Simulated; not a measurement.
A sound run on GdRh (Pm-3m), start Gd1↑ Gd2↓ (DFT, r2SCAN, all-electron LAPW, scalar-relativistic):

```yaml
crystal:
  lattice:
    - [0.0, 3.435, 3.435]
    - [3.435, 0.0, 0.0]
    - [0.0, 3.435, -3.435]
  atoms:
    - { symbol: Gd, position: [0.0, 0.0, 0.0], spin: 7.0 }
    - { symbol: Gd, position: [0.5, 0.0, 0.5], spin: -7.0 }
    - { symbol: Rh, position: [0.5, 0.5, 0.0] }
    - { symbol: Rh, position: [0.0, 0.5, 0.5] }
magnetization:
  spin_polarized: true
kpoints:
  mp_grid: { grid: [6, 8, 6] }
scf:
  occupations: { method: fermi_dirac, width: 0.03 }
hamiltonian:
  xc: r2scan
  pseudopotentials: { kind: all_electron, lapw: { basis_error: 0.0005 } }
output:
  forces: true
  stress: true
  eigenvalues: true
  populations: true
```

It converged in 15 iterations. Site moments (μB): Gd1 7.10, Gd2 -7.10, Rh3 0.00, Rh4 0.00. Cell moment 0.00 μB. Pressure 0.86 GPa.

The input is then changed, output keys apart:

```diff
+  mixing: { preconditioner: ldos }
+  convergence: { dr2_threshold: 1.0e-11 }
-  xc: r2scan
+  xc: pbe
```

**Question.** What happens?

**Answer.** Self-consistency was reached. Free energy -873764.1927 eV against -873872.1902 eV (not comparable, since the functional, the files or the filling changed), cell moment 0.00 μB, pressure 2.59 GPa.
```
Gd: projections on atomic orbitals take those of the free atom 1s2 2s2 2p6 3s2 3p6 3d10 4s2 4p6 4d10 4f7 5s2 5p6 5d1 6s2, of charge +0.00 (hamiltonian.pseudopotentials.projection_atoms)
Rh: projections on atomic orbitals take those of the free atom 1s2 2s2 2p6 3s2 3p6 3d10 4s2 4p6 4d8 5s1, of charge +0.00 (hamiltonian.pseudopotentials.projection_atoms)
LAPW: plane waves up to 8.124 Å⁻¹, error target 5.0e-4 eV per atom; small_component_spin mean_spin; Rh in spheres of 1.450 Å, 27 of its electrons in bands, Dirac shells []; Gd in spheres of 1.525 Å, 34 of its electrons in bands, Dirac shells [] (how accurate: hamiltonian.pseudopotentials.lapw.basis_error, Limitations)
Engine: dft
Pseudopotentials: kind: all_electron
Pseudopotential: Gd, LAPW, valence charge 34, lapw/all_electron/scalar/gaussian/Gd, Koelling and Harmon's equation, gaussian nucleus
Pseudopotential: Rh, LAPW, valence charge 27, lapw/all_electron/scalar/gaussian/Rh, Koelling and Harmon's equation, gaussian nucleus
Functional definition: PBE
  parameter kappa = 0.804
  parameter beta = 0.06672455060314922
  exchange = pbe_x(kappa = kappa, mu = beta*pi^2/3)
  correlation = pbe_c(beta = beta)
Crystal: 4 atoms, lattice volume = 81.061 Å³
Basis set: ecut = 251.43130058627958 eV, 737 PW (Γ), exchange–correlation at level 2
[...]
        0.000000       0.000000       2.688926
  P = ⅓ Tr σ = 2.5911 GPa (25.911 kbar)
--- Band table (eV; the first three rows and the last of 100) ---
  k-point 0 ↑: bands = ["-276.1285", "-276.1285", "-276.1228", "-276.1228", "-276.0984", "-276.0984", "-276.0957", "-276.0957", "-276.0942", "-276.0942", "-251.4239", "-251.4239", "-251.4226", "-245.4772", "-245.4772", "-245.4754", "-122.9688", "-122.9668", "-122.9430", "-122.9419", "-122.9419", "-117.0690", "-117.0671", "-117.0603", "-117.0589", "-117.0589", "-57.9983", "-57.9959", "-25.9361", "- …
  k-point 1 ↑: bands = ["-276.1285", "-276.1285", "-276.1228", "-276.1228", "-276.0984", "-276.0984", "-276.0957", "-276.0957", "-276.0942", "-276.0942", "-251.4239", "-251.4239", "-251.4226", "-245.4772", "-245.4772", "-245.4754", "-122.9688", "-122.9668", "-122.9430", "-122.9419", "-122.9419", "-117.0690", "-117.0671", "-117.0603", "-117.0589", "-117.0589", "-57.9982", "-57.9961", "-25.9362", "- …
  k-point 2 ↑: bands = ["-276.1285", "-276.1285", "-276.1228", "-276.1228", "-276.0984", "-276.0984", "-276.0957", "-276.0957", "-276.0942", "-276.0942", "-251.4239", "-251.4239", "-251.4226", "-245.4772", "-245.4772", "-245.4754", "-122.9688", "-122.9668", "-122.9430", "-122.9419", "-122.9419", "-117.0690", "-117.0671", "-117.0603", "-117.0589", "-117.0589", "-57.9977", "-57.9965", "-25.9355", "- …
  k-point 49 ↓: bands = ["-276.1285", "-276.1285", "-276.1228", "-276.1228", "-276.0984", "-276.0984", "-276.0957", "-276.0957", "-276.0942", "-276.0942", "-251.4239", "-251.4239", "-251.4226", "-245.4772", "-245.4772", "-245.4754", "-122.9688", "-122.9668", "-122.9430", "-122.9419", "-122.9419", "-117.0690", "-117.0671", "-117.0603", "-117.0589", "-117.0589", "-57.9959", "-57.9959", "-25.9379", " …
--- Löwdin populations: 4 sites ---
  site symbol       q [e]    m [muB]
     0     Gd     63.8705     7.1046
     1     Gd     63.8705    -7.1046
     2     Rh     45.0517     0.0000
     3     Rh     45.0517     0.0000
  spilling = 0.000714 (of n_electrons = 218.000000)
```

Run times: of two timed runs behind this (inputs of 4 atoms), the shorter took 48 s of wall time and the longer 61 s, on 2 threads of Intel Xeon 6975P-C (Granite Rapids). Launch command: `dft run input.yaml --threads 2 --pin off --max-ram 6144MiB --backend cpu --events-out ev --progress --plain --runs-dir out`. The hosts were shared, and the program was a development build.
